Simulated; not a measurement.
# Size and volume across substitutions in Rh

Method: DFT PBEsol, scalar-relativistic, plane waves, PAW. (420 eV cutoff, 18×18×10 k-mesh, Gaussian smearing of 0.10 eV, no spin polarisation)

Reference structure (relaxed):

```xyz
2
Lattice="2.6887 0.0000 0.0000 -1.3444 2.3285 0.0000 0.0000 0.0000 4.3290" Properties=species:S:1:pos:R:3 pbc="T T T"
Rh    1.3444    0.7762    3.2468
Rh    0.0000    1.5523    1.0823
```

The Rh site (2 of 2 atoms in the primitive cell) was filled with other elements, and cell and atoms were relaxed; all kept the space group, which the relaxation cannot lower (axis ratios that it leaves free still change). L is the cube root of the primitive cell's volume, r the tabulated covalent radius (Cordero; sp³ for C, low spin for Mn, Fe and Co). The settings named are the parent's; mesh and smearing follow each cell, and collinear spin was used with Co only.

Spin-orbit coupling is left out, which matters for the bands and energies of heavy elements.

| element | r (Å) | V (Å³/atom) | L (Å) | gap (eV) | ΔH_f (eV/atom) |
| --- | --- | --- | --- | --- | --- |
| Co | 1.26 | 10.37 | 2.748 | metal | -0.001 |
| Pd | 1.39 | 14.62 | 3.081 | metal | 0.041 |
| Rh | 1.42 | 13.55 | 3.004 | metal | 0.040 |
| Ru | 1.46 | 13.32 | 2.986 | metal | 0.003 |

Energies of formation count from the elements' standard states in the same functional (gases as molecules, bromine and mercury as crystals, carbon as graphite, phosphorus as black phosphorus), at zero temperature and without zero-point motion.

Problem. Estimate the volume per atom with Ir (r = 1.41 Å) from a straight line of L against r. How good is the estimate?

Solution. Least squares gives L = 1.073 + 1.361 r (Å), with an rms miss of 0.072 Å, so L = 2.992 Å and V = L³/2 = 13.39 Å³/atom. The calculation gives 14.11 Å³/atom: the estimate is off by -5.1 % (0.052 Å in L), no more than the line's rms miss. One radius scale is a crude guide here: covalent radii are averages over molecular and coordination compounds and ignore charge transfer, moments and the kind of bonding, which can differ among these elements. Ir shares its group with Co, Rh, so it has as many valence electrons, though the shells beneath differ.

Problem. And its gap and formation energy?

Solution. Ir is a metal, with ΔH_f = 0.080 eV/atom, the highest of this series. A positive value puts it above the separated elements.

Time and hardware: 10 of the runs behind this needed 1.6 to 78 s of wall time each (median 17 s), on 1 to 4 threads of AMD EPYC 9R45 (Zen 5) or Intel Xeon at 2.7 GHz (where recorded). Launch command of the longest: `dft run input.yaml --threads 1 --pin off --max-ram 2560MiB --backend cpu --events-out ev --progress --plain --runs-dir out`. Some hosts were shared, and the program was a development build.
